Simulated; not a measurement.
**SnAu (Yuanjiangite) under changes of volume**

One of the cells (22.210 Å³/atom); the others are scaled copies at fixed shape and fractional positions:

```
Au Sn
1.0
     4.31400    0.00000    0.00000
    -2.15700    3.73603    0.00000
     0.00000    0.00000    5.51200
Au Sn
2 2
Direct
  0.00000 0.00000 0.50000
  0.00000 0.00000 0.00000
  0.66667 0.33333 0.75000
  0.33333 0.66667 0.25000
```

* Program: an electronic-structure code
* Functional: PBE
* Potentials or basis: built-in PAW
* Cutoff: 420 eV (not typed: the program's choice for these potentials)
* k mesh: 7 × 7 × 5
* Occupations: fermi-dirac, width 0.05 eV
* Spin: no spin polarisation

```csv
volume (Å³/atom),energy over the lowest point (meV/atom),pressure (GPa)
20.877,115.27,14.2
21.321,80.32,11.3
21.765,?,?
22.210,31.93,6.6
22.654,16.56,4.7
23.098,6.10,2.9
23.542,0.00,1.4
```

Question: What does the run at 21.765 Å³/atom give?

Answer: Energy over the lowest point 52.90 meV/atom; pressure 8.8 GPa.

Worked out: A Birch-Murnaghan fit of order 3 (a polynomial in V^(-2/3)) to the other rows has its minimum at 24.10 Å³/atom, just outside them, with B0 = V·E''(V) = 60 GPa and B' = 6.9 at fixed shape and positions, which overstates the stiffness. It gives 52.90 meV/atom at 21.765 Å³/atom, against the run's 52.90, and -dE/dV = 8.7 GPa, against 8.8.

Energies are extrapolated to zero smearing.

Run times: 7 timed runs behind this (PBE single point; inputs of 4 atoms) needed 4.1 to 7.6 s of wall time each (median 5.7 s), on one thread of Intel Xeon at 2.3 GHz. Launch command: `dft run input.yaml --threads 1 --pin off --max-ram 3584MiB --backend cpu --events-out ev --progress --plain --runs-dir out`. The hosts were shared, so the times are rough. The program was a development build.
